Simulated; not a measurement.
Set up this calculation, as the native input.

- Task: Born charges and dielectric tensor
- Functional: LDA
- Potentials or basis: built-in PAW
- Cutoff: 420 eV (not typed: the program's choice for these potentials)
- k mesh: 10 × 10 × 10
- Occupations: fixed
- Spin: no spin polarisation

The system is Li2O.

```xyz
3
Lattice="0.0000 2.3269 2.3269 2.3269 0.0000 2.3269 2.3269 2.3269 0.0000" Properties=species:S:1:pos:R:3 pbc="T T T"
O     0.0000    0.0000    0.0000
Li    1.1634    1.1634    1.1634
Li    3.4903    3.4903    3.4903
```

The cell comes from a database or a generator and needn't be the stable form of this composition.

These files were run (other wordings do the same):

input.yaml

```yaml
crystal:
  lattice:
    - [0.0, 2.3268543819, 2.3268543819]
    - [2.3268543819, 0.0, 2.3268543819]
    - [2.3268543819, 2.3268543819, 0.0]
  atoms:
    - { symbol: O, position: [0.0, 0.0, 0.0] }
    - { symbol: Li, position: [0.25, 0.25, 0.25] }
    - { symbol: Li, position: [0.75, 0.75, 0.75] }
hamiltonian:
  xc: lda
  pseudopotentials: { kind: paw }
kpoints:
  mp_grid: { grid: [10, 10, 10] }
scf:
  occupations: { method: fixed }
output:
  eigenvalues: true
dielectric:
  method: response
```

Potentials or basis: built-in PAW.

Launch:

```bash
$ dft run input.yaml --threads 2 --pin off --max-ram 5632MiB --backend cpu --events-out ev --progress --plain --runs-dir out
```

It gave:

| Item | Value |
| --- | --- |
| Band gap on the k mesh | 4.77 eV, indirect (least direct gap 5.08 eV) |
| Electronic dielectric tensor (diagonal) | 2.93 |
| Born charges (mean of the diagonal) | O -1.81; Li +0.90 e |

It took 2.5 s on 2 threads of Intel(R) Xeon(R) Platinum 8488C (Sapphire Rapids), with other jobs on the host, peak memory 0.4 GiB.
